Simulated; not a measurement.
Space group R-3m:H (No. 166). a = 4.016 Å, b = 4.016 Å, c = 23.240 Å, α = 90.00°, β = 90.00°, γ = 120.00°
```json
{"atom": "Sr", "site": "6c", "symmetry": "3m", "x": "0.3333", "y": "0.6667", "z": "0.8899"}
{"atom": "I", "site": "3a", "symmetry": "-3m", "x": "0.0000", "y": "0.0000", "z": "0.0000"}
{"atom": "N", "site": "3b", "symmetry": "-3m", "x": "0.6667", "y": "0.3333", "z": "0.8333"}
```

Equation of state of this Sr2IN structure (not necessarily the ground state), with shape and atoms relaxed at each volume where symmetry leaves them free. These are results of DFT r2SCAN, scalar-relativistic, plane waves, PAW, not measurements.

Settings: cutoff 500 eV, Γ-centred mesh 9×9×9 on the computed 4-atom cell, Gaussian smearing of 0.02 eV; no spin polarisation.

| V (Å³/atom) | E − E(largest V) (meV/atom) | P (GPa) | gap on mesh (eV) |
| --- | --- | --- | --- |
| 25.423 | 3.14 | 3.27 | 2.21 |
| 26.234 | -8.81 | 1.51 | 2.26 |
| 27.045 | -12.51 | 0.00 | 2.31 |
| 27.857 | -9.21 | -1.27 | 2.22 |
| 28.668 | 0.00 | -2.35 | 2.10 |

Task: Fit a third-order Birch–Murnaghan equation to E(V).

Result: V0 = 27.05 Å³/atom, B0 = 46 GPa, B0' = 4.5.

Spin-orbit coupling is left out, which matters for the bands of heavy elements.

Wall-clock times with 4 atoms in the input, where recorded: r2SCAN cell relaxation, 2.4 min; r2SCAN fixed-volume relaxation (4 runs), 2.3 to 2.8 min each. They ran on one thread of Intel Xeon Platinum 8259CL (Skylake/Cascade Lake). Each time covers all that its run computed. The hosts were shared, and the program was a development build.
